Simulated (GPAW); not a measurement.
The system is TiO2.

```xyz
6
Lattice="4.5998 0.0000 0.0000 0.0000 4.5998 0.0000 0.0000 0.0000 2.9592" Properties=species:S:1:pos:R:3 pbc="T T T"
Ti    0.0000    0.0000    1.4796
Ti    2.2999    2.2999    0.0000
O     1.3998    1.3998    1.4796
O     3.2000    3.2000    1.4796
O     0.9001    3.6997    0.0000
O     3.6997    0.9001    0.0000
```

The cell is a database's computed one.

- Program: GPAW 26.7.0
- Task: relaxation of cell and atoms
- Functional: BP86
- Potentials or basis: PAW data sets generated in the run's folder for this functional
- Cutoff: 800 eV
- Basis: pw
- k mesh: 4 × 4 × 6
- Occupations: fermi-dirac, width 0.05 eV
- Spin: no spin polarisation

At the start: pressure 5.1 GPa; volume 10.44 Å³/atom.

Task: How do energy, volume and symmetry change on relaxing?

Result: Over 7 steps the energy falls by 4.3 meV/atom and the volume is 10.67 Å³/atom (+2.3 %); space group P4_2/mnm (No. 136, to 0.05 Å).

The path:
```
step  energy change (eV)  largest force (eV/Å)  pressure (GPa)  volume (Å³)
   1              0.0000                0.0330            5.14        62.61
   2             -0.0049                0.0119            4.52        62.76
   3             -0.0237                0.0968            0.28        63.87
   4             -0.0245                0.0774            0.05        63.95
   5             -0.0258                0.0033           -0.16        64.08
   6             -0.0259                0.0106           -0.08        64.07
   7             -0.0260                0.0253            0.06        64.04
```

Final structure:
```cif
data_structure
_symmetry_space_group_name_H-M 'P 1'
_symmetry_Int_Tables_number 1
_cell_length_a 4.6387
_cell_length_b 4.6387
_cell_length_c 2.9763
_cell_angle_alpha 90.000
_cell_angle_beta 90.000
_cell_angle_gamma 90.000
_cell_volume 64.04
loop_
_atom_site_label
_atom_site_type_symbol
_atom_site_fract_x
_atom_site_fract_y
_atom_site_fract_z
_atom_site_occupancy
Ti1 Ti 0.00000 0.00000 0.50000 1
Ti2 Ti 0.50000 0.50000 0.00000 1
O1 O 0.30510 0.30510 0.50000 1
O2 O 0.69490 0.69490 0.50000 1
O3 O 0.19490 0.80510 0.00000 1
O4 O 0.80510 0.19490 0.00000 1
```

Caveat: the k mesh is coarse; the real-space grid changes only in steps as the cell moves.

The BP86 cell relaxation behind this (6 atoms in its input) needed 6.4 min on one thread of Arm Neoverse V2. The host was shared with other jobs, which can slow a run.
